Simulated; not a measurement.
HgF (started from an entry of an open crystallographic database) at its r2SCAN+rVV10 geometry, run at 2 levels of theory. Non-magnetic throughout; all numbers are computed.

The LDA input:
```yaml
crystal:
  lattice:
    - [-1.7963417516, 1.7963417516, 5.5073468006]
    - [1.7963417516, -1.7963417516, 5.5073468006]
    - [1.7963417516, 1.7963417516, -5.5073468006]
  atoms:
    - { symbol: Hg, position: [0.1148340328, 0.1148340328, 0.0] }
    - { symbol: Hg, position: [0.8851659672, 0.8851659672, 0.0] }
    - { symbol: F, position: [0.3105613723, 0.3105613723, 0.0] }
    - { symbol: F, position: [0.6894386277, 0.6894386277, 0.0] }
kpoints:
  mp_grid: { grid: [10, 10, 10] }
  band_path:
    path:
      - [0.0, 0.0, 0.0]
      - [0.0, 0.0, 0.5]
      - [0.25, 0.25, 0.25]
      - [0.0, 0.5, 0.0]
      - [0.5, 0.5, -0.5]
      - [0.2765970265, 0.7234029735, -0.2765970265]
      - [-0.2765970265, 0.2765970265, 0.2765970265]
      - [-0.0531940531, 0.0531940531, 0.5]
      - [0.5, 0.5, -0.0531940531]
    npoints: 1
hamiltonian:
  xc: lda
scf:
  occupations: { method: fixed }
  n_extra_bands: 5
output:
  forces: true
  stress: true
  eigenvalues: true
```

Main results, then, where recorded, the levels near the gap in eV from the Fermi energy (columns number the bands from 0), one row a point of the path (Γ, X, P, N, M, S, S₀, R, G):
```
Crystal: 4 atoms, lattice volume = 71.085 Å³
Symmetry: 16 space group operations
Space group: I4/mmm (ITA 139)
```
```
Basis set: ecut = 420 eV, 1383 PW (Γ), FFT grids on a1+a3, a2+a3, a3
Bands: 32, of which v1, the nominal top of the filled ones, is band 27 counted from 1 (26 counted from 0)
k-points: 102 of 1000
Free energy (F): -28631.425654 eV
Fermi energy:    8.095857 eV
--- Forces (eV/Å), atoms counted from 1 ---
  atom   1  Hg      0.00000      0.00000      0.17622
  atom   2  Hg      0.00000      0.00000    -0.17622
  atom   3  F       0.00000      0.00000    -0.17641
  atom   4  F       0.00000      0.00000      0.17641
--- Stress (GPa, compression-positive) ---
       -2.163574       0.000000       0.000000
        0.000000      -2.163574       0.000000
        0.000000       0.000000      -5.307219
  P = ⅓ Tr σ = -3.2115 GPa (-32.115 kbar)
```
```tsv
band_23	band_24	band_25	band_26	band_27	band_28	band_29
-2.262	-2.262	-2.208	-2.208	3.631	5.944	9.776
-2.432	-2.409	-2.000	-0.004	4.420	4.920	5.357
-2.435	-2.435	-2.016	0.000	4.377	5.138	5.138
-1.812	-1.754	-1.544	-0.316	3.234	4.498	6.259
-2.253	-2.253	-2.205	-1.169	1.311	8.074	10.136
-1.909	-1.720	-1.235	-0.491	3.621	3.710	7.044
-1.909	-1.720	-1.235	-0.491	3.621	3.710	7.044
-2.412	-2.139	-1.914	0.003	4.317	4.927	5.424
-2.412	-2.139	-1.914	0.003	4.317	4.927	5.424
```

With LDA the valence top lies at R and the conduction bottom at M, 1.31 eV higher; the smallest vertical gap, at M, is 2.48 eV.

PBE+SOC. Against the first input these blocks differ (the band path and keys that only write files left aside):
```yaml
hamiltonian:
  xc: pbe
scf:
  occupations: { method: fixed }
  n_extra_bands: 10
magnetization:
  noncollinear: true
  spin_orbit: true
```

```
Basis set: ecut = 420 eV, 1383 PW (Γ), FFT grids on a1−a2, a2, a1+a3
Bands: 64, of which v1, the nominal top of the filled ones, is band 54 counted from 1 (53 counted from 0)
k-points: 102 of 1000
Free energy (F): -29323.927119 eV
Fermi energy:    8.613851 eV
--- Forces (eV/Å), atoms counted from 1 ---
  atom   1  Hg      0.00000      0.00000    -0.08976
  atom   2  Hg      0.00000      0.00000      0.08976
  atom   3  F       0.00000      0.00000      0.06949
  atom   4  F       0.00000      0.00000    -0.06949
--- Stress (GPa, compression-positive) ---
        4.928100       0.000000       0.000000
        0.000000       4.928100       0.000000
        0.000000       0.000000       4.920944
  P = ⅓ Tr σ = 4.9257 GPa (49.257 kbar)
```
```tsv
band_46	band_47	band_48	band_49	band_50	band_51	band_52	band_53	band_54	band_55	band_56	band_57	band_58	band_59
-2.369	-2.369	-2.317	-2.317	-2.143	-2.143	-2.037	-2.037	3.689	3.689	5.951	5.951	8.949	8.949
-2.467	-2.467	-2.148	-2.148	-1.955	-1.955	-0.003	-0.003	4.372	4.372	4.803	4.803	5.611	5.611
-2.441	-2.441	-2.269	-2.269	-1.950	-1.950	0.000	0.000	4.350	4.350	4.839	4.839	5.552	5.552
-1.856	-1.856	-1.782	-1.782	-1.545	-1.545	-0.346	-0.346	3.244	3.244	4.546	4.546	6.201	6.201
-2.366	-2.366	-2.309	-2.309	-2.141	-2.141	-1.233	-1.233	1.373	1.373	8.050	8.050	9.319	9.319
-1.939	-1.939	-1.753	-1.753	-1.258	-1.258	-0.521	-0.521	3.599	3.599	3.780	3.780	6.960	6.960
-1.939	-1.939	-1.753	-1.753	-1.258	-1.258	-0.521	-0.521	3.599	3.599	3.780	3.780	6.960	6.960
-2.421	-2.421	-2.091	-2.091	-1.858	-1.858	-0.003	-0.003	4.304	4.304	4.791	4.791	5.659	5.659
-2.421	-2.421	-2.091	-2.091	-1.858	-1.858	-0.003	-0.003	4.304	4.304	4.791	4.791	5.659	5.659
```

PBE+SOC gives an indirect gap of 1.37 eV, from P to M; the least direct gap is 2.61 eV at M. The mean pressure at these positions is +4.93 GPa, compression counted positive.

Totals of different functionals, or with and without spin-orbit coupling, can't be compared.

Only the levels marked +SOC include spin-orbit coupling.

Cost: 5 timed runs behind this (inputs of 4 atoms) took 3.1 to 59 s of wall time each (median 19 s), on 2 threads (processor not recorded). Of these: LDA single point, 3.1 s; PBE band structure, 4.1 s; r2SCAN+rVV10 relaxation, 59 s. Launch command: `dft run input.yaml --threads 2 --pin off --max-ram 2211MiB --backend cpu --events-out ev --progress --plain --runs-dir out`. Each time covers all that its run computed. The program was a development build.
